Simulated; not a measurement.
The system is ZrOs.

```xyz
2
Lattice="3.2630 0.0000 0.0000 0.0000 3.2630 0.0000 0.0000 0.0000 3.2630" Properties=species:S:1:pos:R:3 pbc="T T T"
Os    0.0000    0.0000    0.0000
Zr    1.6315    1.6315    1.6315
```

```yaml
Program: an electronic-structure code
Task: relaxation of cell and atoms
Functional: LDA
Potentials_or_basis: all-electron LAPW, scalar-relativistic
Basis_error_allowed: 0.001 eV/atom
k_mesh: 8 × 8 × 8
Occupations: gaussian, width 0.1 eV
Spin: no spin polarisation
```

At the start: volume 17.37 Å³/atom.

Task: Where does the relaxation end?

Result: Over 5 steps the energy falls by 15.6 meV/atom and the volume is 16.75 Å³/atom (-3.6 %); space group Pm-3m (No. 221, to 0.05 Å).

Step by step:
| step | energy change (eV) | largest force (eV/Å) | volume (Å³) |
| --- | --- | --- | --- |
| 1 | 0.0000 | 0.0000 | 34.74 |
| 2 | -0.0302 | 0.0000 | 33.71 |
| 3 | -0.0312 | 0.0000 | 33.48 |
| 4 | -0.0312 | 0.0000 | 33.49 |
| 5 | -0.0312 | 0.0000 | 33.49 |

Final structure:
```xyz
2
Lattice="3.2233 0.0000 0.0000 0.0000 3.2233 0.0000 0.0000 0.0000 3.2233" Properties=species:S:1:pos:R:3 pbc="T T T"
Os    0.0000    0.0000    0.0000
Zr    1.6117    1.6117    1.6117
```

The LDA cell relaxation behind this (2 atoms in its input) took 1.7 min (wall time) on one thread of Arm Neoverse N1, with a peak memory of 0.36 GiB. The command was `dft run input.yaml --threads 1 --pin off --max-ram 3072MiB --backend cpu --events-out ev --progress --plain --runs-dir out`. The host was shared with other jobs. The program was a development build.
